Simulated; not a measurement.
**What DFT gives for NaRhO2**

```yaml
crystal:
  lattice:
    - [1.54089, -0.88963, 10.30043]
    - [-1.54089, 0.88963, 5.15022]
    - [1.54089, 2.66890, 0.00000]
  atoms:
    - { symbol: Na, position: [0.00000, 0.00000, 0.00000] }
    - { symbol: Na, position: [0.50000, 0.00000, 0.50000] }
    - { symbol: O, position: [0.23400, 0.23400, 0.00000] }
    - { symbol: O, position: [0.73400, 0.23400, 0.50000] }
    - { symbol: O, position: [0.26600, 0.76600, 0.50000] }
    - { symbol: O, position: [0.76600, 0.76600, 0.00000] }
    - { symbol: Rh, position: [0.00000, 0.50000, 0.50000] }
    - { symbol: Rh, position: [0.50000, 0.50000, 0.00000] }
```

Single point with PBE, no spin polarisation. Cutoff 420 eV, PAW datasets, 4×7×6 Γ-centred k mesh, fermi-dirac filling (width 0.1 eV).

Task: Give the Bader charges.

Result: Bader charges in e: Na +0.86, Rh +1.19, O -1.03. In the mean Rh gives up most and O takes most.

Task: Is the cell too large or too small?

Result: The pressure is 8.2 GPa (compression positive), so with the atoms held at these fractions the cell would first expand. The principal stresses 4.8, 9.9, 9.9 GPa differ, so its shape would change too.

Task: Which atom feels the largest force, and which way?

Result: The largest is on O3 (and as large on other atoms): 0.13 eV/Å, components (0.00, 0.00, 0.13). It makes 120° with the line to a nearest neighbour, Rh8 at 2.06 Å.

Task: Which orbitals make up the band edges?

Result: Within 0.7 eV of the edges, the states project mainly on Rh d (76 %) and O p (22 %) below the gap and on Rh d (58 %) and O p (28 %) above it.

Task: Metal or insulator? Give the gap.

Result: The gap is 1.41 eV, direct at the points sampled.

Origin: a database entry at a rescaled volume.

Time and hardware: the run behind this (8 atoms in its input) needed 52 s of wall time on one thread (processor not recorded). The program was a development build.
